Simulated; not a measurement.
**Field gradients at the nuclei of KMnF₃**

```
CELL_PARAMETERS angstrom
4.18690 0.00000 0.00000
0.00000 4.18690 0.00000
0.00000 0.00000 4.18690
ATOMIC_POSITIONS crystal
K 0.50000 0.50000 0.50000
Mn 0.00000 0.00000 0.00000
F 0.50000 0.00000 0.00000
F 0.00000 0.50000 0.00000
F 0.00000 0.00000 0.50000
```

Atoms are numbered in the order listed.

Conventional cell: a = 4.187 Å, b = 4.187 Å, c = 4.187 Å, α = 90.00°, β = 90.00°, γ = 90.00°. K (atom 1) is surrounded by 12 F at 2.96 Å. Mn (atom 2) is surrounded by 6 F at 2.09 Å. F (atom 3) is surrounded by 2 Mn at 2.09 Å.

The cell is a measured one (Crystallography Open Database entry 2102561); the temperature and pressure of the measurement aren't taken into account, and nothing was relaxed.

Semilocal functionals without U often leave such compounds metallic or with too small a gap, and the real magnetic order may differ.

Other magnetic orders may lie lower; this is the state that the run reached.

Levels of theory: DFT, PBE, all-electron PAW with datasets made for the crystal, scalar-relativistic; DFT, PBE, PAW with the program's default frozen-core files, scalar-relativistic.

For the crystal-made all-electron datasets (AE datasets): a Γ-centred 7×7×7 k mesh, Fermi–Dirac smearing of 0.05 eV, cutoff 400 eV (chosen by the program for this cell), spin-polarised from start moments Mn2 4 μB, ending with a cell moment of 5.00 μB. PAW takes a cutoff of 420 eV at this cell. The runs share mesh, smearing and spin set-up.

Vzz is the principal value of largest size of the traceless field-gradient tensor, in 10²¹ V/m², and η = (Vxx − Vyy)/Vzz with |Vzz| ≥ |Vyy| ≥ |Vxx|.

| site | site symmetry | Vzz (η), AE datasets | Vzz (η), PAW |
| --- | --- | --- | --- |
| K1 | m-3m | 0 (under 0.004) | 0 (under 0.004) |
| Mn2 | m-3m | 0 (under 0.004) | 0 (under 0.004) |
| F3 | 4/mm.m | 6.21 (η = 0.00) | 6.26 (η = 0.00) |

Cost: of two timed runs behind this (inputs of 5 atoms), the shorter took 24 s of wall time and the longer 43 s, on 2 threads (processor not recorded). The program was a development build.
